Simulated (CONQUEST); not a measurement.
## TiC under changes of volume

One of the cells (10.158 Å³/atom); the others are scaled copies at fixed shape and fractional positions:

```
CELL_PARAMETERS angstrom
3.06279 0.00000 0.00000
0.00000 3.06279 0.00000
0.00000 0.00000 4.33144
ATOMIC_POSITIONS crystal
Ti 0.00000 0.00000 0.00000
Ti 0.50000 0.50000 0.50000
C 0.00000 0.00000 0.50000
C 0.50000 0.50000 0.00000
```

The cell is a database's computed one.

| Quantity | Value |
| --- | --- |
| Program | CONQUEST 1.3 |
| Functional | PBEsol |
| Potentials or basis | PseudoDojo NC PBEsol, DZP, grid of 32 × 32 × 48 points |
| k mesh | 9 × 9 × 6 |
| Occupations | fermi-dirac, width 0.05 eV |
| Spin | no spin polarisation |

```tsv
volume (Å³/atom)	energy over the lowest point (meV/atom)	pressure (GPa)
9.548	?	?
9.752	4.35	6.5
9.955	0.00	0.3
10.158	2.97	-4.9
10.361	11.65	-9.0
10.564	26.45	-14.0
10.767	46.50	-17.4
```

Question: What does the run at 9.548 Å³/atom give?

Answer: Energy over the lowest point 16.15 meV/atom; pressure 12.5 GPa.

Worked out: A Birch-Murnaghan fit of order 3 (a polynomial in V^(-2/3)) to the other rows has its minimum at 9.97 Å³/atom with B0 = V·E''(V) = 263 GPa and B' = 3.2. It gives 16.03 meV/atom at 9.548 Å³/atom, against the run's 16.15, and -dE/dV = 12.3 GPa, against 12.5.

Energies are extrapolated to zero smearing.

Caveats: the basis of atomic orbitals isn't converged, which shifts pressures, moduli and gaps; the run breaks the cell's symmetry a little (some runs).

Run times: 7 timed runs behind this (PBEsol equation of state) took 2.3 to 2.9 min of wall time each (median 2.7 min), on one thread of Intel Xeon 6975P-C (Granite Rapids). Launch command: `OMP_NUM_THREADS=1 Conquest`. The hosts were shared with other jobs, which can slow a run.
